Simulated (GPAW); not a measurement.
The system is Ti.

```
CELL_PARAMETERS angstrom
-1.64100 1.64100 1.64100
1.64100 -1.64100 1.64100
1.64100 1.64100 -1.64100
ATOMIC_POSITIONS crystal
Ti 0.00000 0.00000 0.00000
```

This isn't the form of Ti at room conditions, which is hcp.

```yaml
Program: GPAW 26.7.0
Task: relaxation of cell and atoms
Functional: PBE
Dispersion: D3(BJ)
Potentials_or_basis: GPAW PAW data sets (gpaw-data 1.2.1)
Cutoff: 600 eV
Basis: pw
k_mesh: 11 × 11 × 11
Occupations: fermi-dirac, width 0.05 eV
Spin: no spin polarisation
```

At the start: pressure -8.6 GPa; volume 17.68 Å³/atom.

Task: Where does the relaxation end?

Result: Over 4 steps the energy falls by 35.0 meV/atom and the volume is 16.22 Å³/atom (-8.2 %); space group Im-3m (No. 229, to 0.05 Å).

Step by step:
| step | energy change (eV) | largest force (eV/Å) | pressure (GPa) | volume (Å³) |
| --- | --- | --- | --- | --- |
| 1 | 0.0000 | 0.0000 | -8.62 | 17.68 |
| 2 | -0.0265 | 0.0000 | -4.86 | 16.97 |
| 3 | -0.0346 | 0.0000 | 0.37 | 16.17 |
| 4 | -0.0350 | 0.0000 | -0.01 | 16.22 |

Final structure:
```cif
data_structure
_symmetry_space_group_name_H-M 'P 1'
_symmetry_Int_Tables_number 1
_cell_length_a 2.7623
_cell_length_b 2.7623
_cell_length_c 2.7623
_cell_angle_alpha 109.471
_cell_angle_beta 109.471
_cell_angle_gamma 109.471
_cell_volume 16.22
loop_
_atom_site_label
_atom_site_type_symbol
_atom_site_fract_x
_atom_site_fract_y
_atom_site_fract_z
_atom_site_occupancy
Ti1 Ti 0.00000 0.00000 0.00000 1
```

Caveat: the real-space grid changes only in steps as the cell moves; pairwise dispersion overbinds metals, which lowers pressure and volume.

The PBE+D3(BJ) cell relaxation behind this took 30 s of wall time on one thread of Arm Neoverse V1. The host was shared, so the time is rough.
